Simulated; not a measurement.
# Mg2Ge under changes of volume

One of the cells (19.752 Å³/atom); the others are scaled copies at fixed shape and fractional positions:

```xyz
6
Lattice="4.7369 0.0000 0.0000 -2.3684 4.1022 0.0000 0.0000 0.0000 6.0989" Properties=species:S:1:pos:R:3 pbc="T T T"
Ge    0.0000    2.7348    1.5247
Ge    2.3684    1.3674    4.5742
Mg    0.0000    2.7348    4.5742
Mg    2.3684    1.3674    1.5247
Mg    0.0000    0.0000    3.0494
Mg    0.0000    0.0000    0.0000
```

The cell comes from a database or a generator and needn't be the stable form of this composition.

- Program: an electronic-structure code
- Functional: PBE
- Potentials or basis: built-in PAW
- Cutoff: 420 eV (not typed: the program's choice for these potentials)
- k mesh: 7 × 7 × 5
- Occupations: fermi-dirac, width 0.05 eV
- Spin: no spin polarisation

```tsv
volume (Å³/atom)	energy over the lowest point (meV/atom)	pressure (GPa)
18.567	12.54	3.6
18.962	5.43	2.3
19.357	?	?
19.752	0.00	0.1
20.147	1.09	-0.9
20.542	4.39	-1.7
20.937	9.65	-2.5
```

**Question.** What does the run at 19.357 Å³/atom give?

**Answer.** Energy over the lowest point 1.35 meV/atom; pressure 1.1 GPa.

Worked out: A Birch-Murnaghan fit of order 3 (a polynomial in V^(-2/3)) to the other rows has its minimum at 19.77 Å³/atom with B0 = V·E''(V) = 49 GPa and B' = 4.4 at fixed shape and positions, which overstates the stiffness. It gives 1.35 meV/atom at 19.357 Å³/atom, against the run's 1.35, and -dE/dV = 1.1 GPa, against 1.1.

Energies are extrapolated to zero smearing.

Timing: 7 timed runs behind this (PBE single point; inputs of 6 atoms) took 1.8 to 2.7 s of wall time each (median 1.9 s), on 2 threads of Intel Xeon Platinum 8488C (Sapphire Rapids). Launch command: `dft run input.yaml --threads 2 --pin off --max-ram 5120MiB --backend cpu --events-out ev --progress --plain --runs-dir out`. The hosts were shared, so the times are rough. The program was a development build.
